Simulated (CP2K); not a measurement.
The system is NiBi.

```
Bi Ni
1.0
     4.11794    0.00000    0.00000
    -2.05897    3.56624    0.00000
     0.00000    0.00000    5.24381
Bi Ni
2 2
Direct
  0.66667 0.33333 0.75000
  0.33333 0.66667 0.25000
  0.00000 0.00000 0.00000
  0.00000 0.00000 0.50000
```

The cell comes from a database or a generator and needn't be the stable form of this composition.

Base run:

```yaml
Program: CP2K 2026.2
Functional: r2SCAN
Potentials_or_basis: POTENTIAL_UZH Bi GTH-SCAN-q5, Ni GTH-SCAN-q18; TZVP-MOLOPT-SCAN-GTH, TZVP-MOLOPT-SR-GTH basis
Density_cutoff: 11565 eV
k_mesh: 6 × 6 × 4
Occupations: fermi-dirac, width 0.05 eV
Spin: collinear spin, random start
Starting_moments: "[0.0, 0.0, -0.07, 0.18] μB"
```

Its results: band gap on the k mesh none (metal or under the smearing width); pressure -2.3 GPa; net moment 0.00 μB per cell.

Problem. The run is repeated on the same cell with these changes: spin from collinear spin, random start to collinear spin, ferrimagnetic start; moments at the start from [0.0, 0.0, -0.07, 0.18] to [0.0, 0.0, 1.0, -0.5]. What comes out?

Solution. Band gap on the k mesh none (metal or under the smearing width); pressure -2.2 GPa; net moment 0.31 μB per cell; site moments Bi +0.03; Ni +0.13 μB.

Caveats: spin-orbit coupling is left out, which moves the levels of the heavy elements; the basis of atomic orbitals isn't converged, which shifts pressures, moduli and gaps.

Of two timed runs behind this (r2SCAN single point; inputs of 4 atoms), the shorter took 9.9 min of wall time and the longer 20 min, on one thread of Arm Neoverse V2. Launch command: `OMP_NUM_THREADS=1 cp2k.psmp -i nibi_scf.inp -o nibi_scf.out`. The hosts were shared with other jobs.
